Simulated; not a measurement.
CaAl2SiO6 — 27Al NMR of the central transition

Cell: a computed structure from the Materials Project (it need not be an observed phase), taken as it stands.

Space group C2 (No. 5); a = 9.7211, b = 8.7215, c = 5.3371 Å, β = 106.08°.

| site | Wyckoff | site symmetry | x | y | z |
| --- | --- | --- | --- | --- | --- |
| Ca1 | 2a | 2 | 0.5000 | 0.1887 | 0.0000 |
| Ca2 | 2b | 2 | 0.5000 | 0.8109 | 0.5000 |
| Al3 | 4c | 1 | 0.2850 | 0.9011 | 0.9614 |
| Al5 | 2a | 2 | 0.5000 | 0.5907 | 0.0000 |
| Al6 | 2b | 2 | 0.5000 | 0.4089 | 0.5000 |
| Si | 4c | 1 | 0.7095 | 0.0956 | 0.5339 |
| O9 | 4c | 1 | 0.0956 | 0.9176 | 0.8624 |
| O10 | 4c | 1 | 0.3719 | 0.7298 | 0.0714 |
| O11 | 4c | 1 | 0.3564 | 0.9860 | 0.7236 |
| O15 | 4c | 1 | 0.8869 | 0.0822 | 0.6185 |
| O16 | 4c | 1 | 0.6383 | 0.2637 | 0.4462 |
| O17 | 4c | 1 | 0.6466 | 0.0244 | 0.7636 |

One atom of each set is listed; the run and its k-mesh use a cell of 20 atoms with edges of 6.53, 6.53, 5.34 Å.

Computed with an electronic-structure code: DFT, r2SCAN, plane waves and PAW, scalar-relativistic, 500 eV cutoff, Γ-centred 3×3×4 k-points, Fermi–Dirac smearing 0.02 eV.

27Al has I = 5/2 and Q = 146.6 mb (Pyykkö 2018); at 21.1 T its Larmor frequency is ν₀ = 234.3 MHz. Only the quadrupole interaction is simulated: positions count from each site's isotropic chemical shift, and J coupling is left out, as are shift anisotropy and dipolar coupling, which fast spinning averages.

**Question.** What does the 27Al spectrum (fast magic-angle spinning) show for each site?

**Answer.** 

| site | first shell | C_Q (MHz) | η | P_Q (MHz) | δ_QIS (ppm) | breadth (kHz) |
| --- | --- | --- | --- | --- | --- | --- |
| Al3 | 4 O at 1.74–1.79 Å | -9.47 | 0.44 | 9.76 | -10.4 | 5.66 |
| Al5 | 6 O at 1.85–2.03 Å | 8.39 | 0.28 | 8.50 | -7.89 | 4.23 |
| Al6 | 6 O at 1.90–2.07 Å | -8.22 | 0.14 | 8.24 | -7.42 | 3.87 |

δ_QIS = −(ν_Q²/30ν₀²)[I(I+1) − 3/4](1 + η²/3) × 10⁶ ppm with ν_Q = 3|C_Q|/[2I(2I−1)]; it falls as 1/B₀² in ppm, and the breadth as 1/B₀ in kHz.

At this cell the r2SCAN pressure is -6 GPa, so with r2SCAN the cell would shrink if it were relaxed. The entry's cell may itself be off. The largest force is 0.3 eV/Å, so the atoms aren't at the calculated equilibrium and relaxing them would move these values. With these PAW files V_zz is typically within 2 to 3 % of all-electron values, but misses above 10 % occur on Al.

Time and hardware: the run behind this (20 atoms in its input) took 66 s of wall time on one thread of Arm Neoverse V2. Command: `dft run input.yaml --threads 1 --pin off --max-ram 2560MiB --backend cpu --events-out ev --progress --plain --runs-dir out`. The host was shared, so the time is rough. The program was a development build.
